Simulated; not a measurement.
From the elastic tensor of GaIr to moduli and sound speeds

These are results of DFT PBEsol, scalar-relativistic, plane waves, PAW, not measurements. Plane waves to 420 eV; Γ-centred k mesh 14×14×14; Fermi-Dirac smearing of 0.15 eV. No spin polarisation.

It takes space group Pm-3m (No. 221, cubic). Conventional cell: a = 3.020 Å, b = 3.020 Å, c = 3.020 Å, α = 90.00°, β = 90.00°, γ = 90.00°. Ga (site symmetry m-3m) has 8 Ir at 2.62 Å as nearest neighbours. Ir (site symmetry m-3m) is surrounded by 8 Ga at 2.62 Å.

In a metal, frequencies and elastic constants depend on the k mesh and the smearing, soft modes and shear constants most. Spin–orbit coupling is left out, which can shift energies with elements as heavy as these.

Relaxed-ion constants (GPa, on the Cartesian axes of the calculation):
C11 = 280.8, C12 = 223.5, C13 = 223.5, C22 = 280.8, C23 = 223.5, C33 = 280.8, C44 = 74.9, C55 = 74.9, C66 = 74.9 GPa; the others vanish.

Density 15.785 g/cm³; 2 atoms in 27.56 Å³.

The values that follow are for a polycrystal of randomly turned grains, by Hill's mean where one number stands. In a crystal this anisotropic the Voigt and Reuss bounds lie far apart, so Hill's mean and the sound speeds and Debye temperature from it are rough.

With S = C⁻¹: B_V = (C11+C22+C33+2(C12+C13+C23))/9, G_V = (C11+C22+C33−C12−C13−C23+3(C44+C55+C66))/15, 1/B_R = S11+S22+S33+2(S12+S13+S23), 15/G_R = 4(S11+S22+S33−S12−S13−S23)+3(S44+S55+S66); Hill is their mean. Then v_l = √((B+4G/3)/ρ), v_t = √(G/ρ), v_m = [(2/v_t³+1/v_l³)/3]^(−1/3) and Θ = (ħ/k_B)·v_m·(6π²n/V)^(1/3) for n atoms in the volume V; E = 9BG/(3B+G), ν = (3B−2G)/(2(3B+G)) and A^U = 5G_V/G_R + B_V/B_R − 6.

* Bulk modulus, Voigt / Reuss / Hill: 242.6 / 242.6 / 242.6 GPa
* Shear modulus, Voigt / Reuss / Hill: 56.4 / 45.5 / 51.0 GPa
* Young's modulus: 143 GPa
* Poisson ratio: 0.402
* Pugh ratio B/G: 4.76 (over 1.75, the rule of thumb for ductile)
* Universal anisotropy index: 1.19
* Longitudinal and transverse sound speeds: 4436 and 1797 m/s
* Debye temperature from the mean sound speed: 253 K

Cost: 1 run of about 1.4 core-minutes, on Arm Neoverse V2 (shared hosts).